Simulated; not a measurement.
Crystal: GaGeTe.

```
Te Ge Ga
1.0
     2.03608    1.17553   12.00491
    -2.03608    1.17553   12.00491
     0.00000   -2.35107   12.00491
Te Ge Ga
2 2 2
Cartesian
  0.0000 0.0000 31.9222
  0.0000 0.0000 4.0925
  0.0000 0.0000 24.4095
  0.0000 0.0000 11.6053
  0.0000 0.0000 26.8456
  0.0000 0.0000 9.1691
```

The cell is a database's computed one.

Base run:

```yaml
Program: an electronic-structure code
Functional: PBEsol
Potentials_or_basis: built-in PAW
Cutoff: "420 eV (not typed: the program's choice for these potentials)"
k_mesh: 8 × 8 × 8
Occupations: fermi-dirac, width 0.05 eV
Spin: no spin polarisation
```

Its results: band gap on the k mesh 0.22 eV, direct; pressure -0.6 GPa; largest force 0.028 eV/Å.

Question: The run is repeated on the same cell with these changes: functional from PBEsol to LDA. What comes out?

Answer: Band gap on the k mesh 0.11 eV, direct; pressure -2.1 GPa; largest force 0.131 eV/Å.

LDA binds more tightly than PBEsol, so the same cell stands under less pressure.

Caveats: spin-orbit coupling is left out, which moves the levels of the heavy elements; the PAW data sets come from PBE, with cores solved anew for the run's functional, which leaves a small shift of forces and pressure.

Wall times with 6 atoms in the input: PBEsol band structure, 33 s on 2 threads of Arm Neoverse V2; LDA band structure, 63 s on one thread of Intel Xeon at 2.3 GHz. Each time covers all that its run computed. The hosts were shared, and the program was a development build.
